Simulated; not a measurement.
**HfRu (Pm-3m)**

All numbers below come from an electronic-structure code, DFT PBE, scalar-relativistic, plane waves, PAW.

Settings: cutoff 420 eV, Γ-centred mesh 14×14×14 on the computed 2-atom cell, Gaussian smearing of 0.10 eV; no spin polarisation.

The structure is relaxed at this level of theory with its symmetry kept. Whether it is the stable form of this composition wasn't checked.

```xyz
2
Lattice="3.2482 0.0000 0.0000 0.0000 3.2482 0.0000 0.0000 0.0000 3.2482" Properties=species:S:1:pos:R:3 pbc="T T T"
Hf    0.0000    0.0000    0.0000
Ru    1.6241    1.6241    1.6241
```

| Item | Value |
| --- | --- |
| Space group | Pm-3m (No. 221) |
| Volume per atom | 17.14 Å³ |
| Formation energy from the elements' standard states (uncorrected) | -0.767 eV/atom |
| Kohn–Sham band gap | none (metal) |
| Density of states at the Fermi level | 0.33 states/eV per cell |
| Löwdin character within 0.5 eV of the Fermi level | Ru 4d 48 %, Hf 5d 39 %, unprojected 7 % |
| Bulk modulus | 195 GPa |
| Its pressure derivative | 4.1 |
| Bader charges (e) | Hf (1 in the cell) 1.46, Ru (1 in the cell) -1.46 |

Spin-orbit coupling is left out, which matters for the bands of heavy elements.

Time and hardware: 10 of the runs behind this (inputs of 2 atoms) took 5.1 to 33 s of wall time each (median 5.5 s), on 1 to 4 threads of Arm Neoverse V1 (where recorded). Some hosts were shared, so the times are rough. The program was a development build.
